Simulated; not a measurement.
## Bands of GaN

```
Ga N
1.0
     3.18000    0.00000    0.00000
    -1.59000    2.75396    0.00000
     0.00000    0.00000    5.16600
Ga N
2 2
Direct
  0.33333 0.66667 0.00000
  0.66667 0.33333 0.50000
  0.33333 0.66667 0.37500
  0.66667 0.33333 0.87500
```

Atoms are numbered in the order listed.

The geometry is COD entry 1010168, unchecked; take it as a test cell. It differs from other determinations.

The calculation used DFT, PBE, all-electron LAPW, scalar-relativistic.

Numerical set-up: a Γ-centred 9×9×5 k mesh, Fermi–Dirac smearing of 0.02 eV, basis error target 1 meV/atom, no spin polarisation.

Points in fractions of the reciprocal vectors of this cell: Γ (0, 0, 0), M (0.5, 0, 0), K (0.333, 0.333, 0), A (0, 0, 0.5), L (0.5, 0, 0.5), H (0.333, 0.333, 0.5). The path joins them by straight lines in the order Γ–M–K–Γ–A–L–H–A–L; legs that retrace an earlier one aren't tabulated. Energies are in eV from the top of the valence band.

Problem. Metal or insulator at this level of theory?

Solution. An insulator or semiconductor: gap 1.98 eV, direct at Γ.

Problem. Tabulate bands 24 to 31, counted from the lowest band of the run, along the path.

Solution. 
| k (1/Å) | point | band 24 | band 25 | band 26 | band 27 | band 28 | band 29 | band 30 | band 31 |
| --- | --- | --- | --- | --- | --- | --- | --- | --- | --- |
| 0.00 | Γ | -1.06 | -1.06 | -0.06 | 0.00 | 0.00 | 1.98 | 4.31 | 9.26 |
| 0.29 |  | -2.12 | -1.37 | -1.15 | -0.22 | -0.14 | 3.02 | 5.17 | 8.67 |
| 0.57 |  | -4.03 | -2.86 | -2.02 | -0.75 | -0.49 | 4.35 | 5.98 | 7.41 |
| 0.86 |  | -5.02 | -4.29 | -2.57 | -1.62 | -0.84 | 5.05 | 5.69 | 6.45 |
| 1.14 | M | -5.29 | -4.27 | -2.78 | -2.26 | -0.99 | 5.08 | 5.62 | 6.08 |
| 1.31 |  | -5.26 | -4.23 | -3.08 | -2.30 | -1.26 | 5.54 | 5.83 | 6.06 |
| 1.47 |  | -5.20 | -4.28 | -3.58 | -2.42 | -1.88 | 5.60 | 6.65 | 6.68 |
| 1.63 |  | -5.19 | -4.85 | -3.45 | -2.67 | -2.46 | 5.28 | 7.40 | 7.78 |
| 1.80 | K | -5.35 | -5.34 | -3.04 | -3.04 | -2.71 | 5.13 | 7.88 | 7.88 |
| 2.13 |  | -5.15 | -4.13 | -3.98 | -2.08 | -1.96 | 5.74 | 6.73 | 7.81 |
| 2.46 |  | -4.08 | -3.69 | -2.42 | -1.02 | -0.93 | 5.00 | 6.93 | 7.30 |
| 2.79 |  | -2.32 | -1.75 | -1.18 | -0.27 | -0.24 | 3.26 | 5.41 | 8.70 |
| 3.12 | Γ | -1.06 | -1.06 | -0.06 | 0.00 | 0.00 | 1.98 | 4.31 | 9.26 |
| 3.27 |  | -1.02 | -1.02 | -0.56 | -0.04 | -0.04 | 2.41 | 4.34 | 9.15 |
| 3.42 |  | -1.55 | -0.91 | -0.91 | -0.16 | -0.16 | 3.17 | 4.42 | 8.87 |
| 3.57 |  | -2.69 | -0.75 | -0.75 | -0.34 | -0.34 | 3.86 | 4.45 | 8.59 |
| 3.72 | A | -3.87 | -0.54 | -0.54 | -0.54 | -0.54 | 4.30 | 4.30 | 8.55 |
| 4.01 |  | -3.93 | -1.29 | -1.29 | -0.78 | -0.78 | 4.94 | 4.94 | 8.01 |
| 4.30 |  | -4.60 | -2.10 | -2.10 | -1.30 | -1.30 | 5.28 | 5.28 | 7.70 |
| 4.58 |  | -5.94 | -2.05 | -2.05 | -1.78 | -1.78 | 4.72 | 4.72 | 7.89 |
| 4.87 | L | -6.64 | -1.96 | -1.96 | -1.92 | -1.92 | 4.43 | 4.43 | 7.85 |
| 5.03 |  | -6.59 | -2.45 | -2.45 | -1.72 | -1.72 | 4.73 | 4.73 | 7.97 |
| 5.19 |  | -6.44 | -3.22 | -3.22 | -1.62 | -1.62 | 5.40 | 5.40 | 8.17 |
| 5.36 |  | -6.27 | -3.93 | -3.93 | -1.54 | -1.54 | 6.10 | 6.10 | 7.76 |
| 5.52 | H | -6.20 | -4.22 | -4.22 | -1.51 | -1.51 | 6.50 | 6.50 | 7.33 |
| 5.85 |  | -5.98 | -3.41 | -3.41 | -1.67 | -1.67 | 5.91 | 5.91 | 8.03 |
| 6.18 |  | -4.86 | -2.14 | -2.14 | -1.83 | -1.83 | 5.71 | 5.71 | 7.71 |
| 6.51 |  | -3.97 | -1.44 | -1.44 | -0.90 | -0.90 | 5.10 | 5.10 | 7.89 |
| 6.84 | A | -3.87 | -0.54 | -0.54 | -0.54 | -0.54 | 4.30 | 4.30 | 8.55 |

Run time: the run behind this (4 atoms in its input) took 34 s (wall time) on one thread (processor not recorded). The program was a development build.
